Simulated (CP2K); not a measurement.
Crystal: TiSi.

```
Ti Si
1.0
     3.79895    0.00000    0.00000
     0.00000    2.80027    0.00000
     0.00000    0.46896    2.76073
Ti Si
1 1
Direct
  0.00000 0.04484 0.04484
  0.50000 0.55666 0.55666
```

The cell comes from a database or a generator and needn't be the stable form of this composition.

```yaml
Program: CP2K 2026.2
Task: relaxation of cell and atoms
Functional: LDA
Potentials_or_basis: GTH_POTENTIALS Ti GTH-PADE-q12, Si GTH-PADE-q4; TZVP-MOLOPT-PBE-GTH basis
Density_cutoff: 6123 eV
k_mesh: 6 × 7 × 7
Occupations: fermi-dirac, width 0.05 eV
Spin: no spin polarisation
```

At the start: pressure -8.3 GPa; volume 14.68 Å³/atom.

Problem. Where does the relaxation end?

Solution. Over 11 steps the energy falls by 28.1 meV/atom and the volume is 13.78 Å³/atom (-6.1 %); space group Cmmm (No. 65, to 0.05 Å).

The path:
```csv
step,energy change (eV),largest force (eV/Å),volume (Å³)
1,0.0000,0.0380,29.37
2,-0.0075,0.0391,29.22
3,-0.0482,0.0474,27.43
4,-0.0490,0.0459,27.62
5,-0.0494,0.0445,27.65
6,-0.0535,0.0208,27.80
7,-0.0554,0.0002,27.74
8,-0.0561,0.0124,27.62
9,-0.0561,0.0124,27.57
10,-0.0561,0.0113,27.56
11,-0.0561,0.0113,27.56
```

Final structure:
```
Ti Si
1.0
     3.75708    0.00000    0.00000
     0.00000    2.72104    0.00000
     0.00000    0.37510    2.69615
Ti Si
1 1
Cartesian
  0.0000 0.1598 0.1392
  1.8785 1.7023 1.4824
```

Caveat: the basis of atomic orbitals isn't converged, which shifts pressures, moduli and gaps.

The LDA cell relaxation behind this (2 atoms in its input) took 6.2 min on one thread of Arm Neoverse V2. The command was `OMP_NUM_THREADS=1 cp2k.psmp -i tisi_vcrelax.inp -o tisi_vcrelax.out`. The host was shared, so the time is rough.
